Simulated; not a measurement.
## Does BaTiO3 in R3m form from BaO and TiO2?

Plane-wave DFT with scalar-relativistic PAW potentials, cutoff 500 eV, Γ-centred meshes chosen by cell and gap, Gaussian smearing with energies taken to zero width. Every cell was relaxed (cell and atoms) in a run of its own, within the symmetry of its start. Functional: r2SCAN.

The ternary relaxed to R3m, 5 atoms in the computed cell, a = 5.680 Å, c = 6.995 Å; sites (symmetry × multiplicity) Ba 3m × 3, Ti 3m × 3, O .m × 9.

Total energies hold large constants for each element; a whole number of eV per atom of each element is taken off below, which cancels in a balanced reaction.

| compound | lowest structure computed | structures tried | V (Å³/atom) | gap on mesh (eV) | E (eV per formula unit, common shift removed) |
| --- | --- | --- | --- | --- | --- |
| BaTiO3 | R3m | 4 | 13.03 | 2.87 | -17.8375 |
| BaO | Fm-3m | 2 | 21.30 | 2.38 | -5.9620 |
| TiO2 | I4_1/amd | 6 | 11.40 | 2.57 | -10.3316 |

Q: Balance the reaction and work out its energy at 0 K.

A: The balance is BaO + TiO2 → BaTiO3. ΔE = -1.544 eV per formula unit, -309 meV/atom, and the volume changes by -15.2 %. The ternary lies below these binaries, so it can form from them; whether it is stable also hangs on other ternaries and on other oxidation states, which this balance leaves out. Against the elements it is bound by 3.41 eV/atom, 11 times the size of this reaction energy: most of the binding is already in the binaries, and stability is decided by the small rest. A lower form of a binary that wasn't tried would raise the value, and a lower form of the ternary would lower it.

Spin-orbit coupling is left out, which matters for the bands of heavy elements.

Run times: 5 timed runs behind this took 8.2 s to 4.1 min of wall time each (median 24 s), on 1 to 4 threads of various Arm Neoverse and Intel Xeon processors (where recorded). Launch command of the longest: `dft run input.yaml --threads 1 --pin off --max-ram 2560MiB --backend cpu --events-out ev --progress --plain --runs-dir out`. Some hosts were shared with other jobs. The program was a development build.
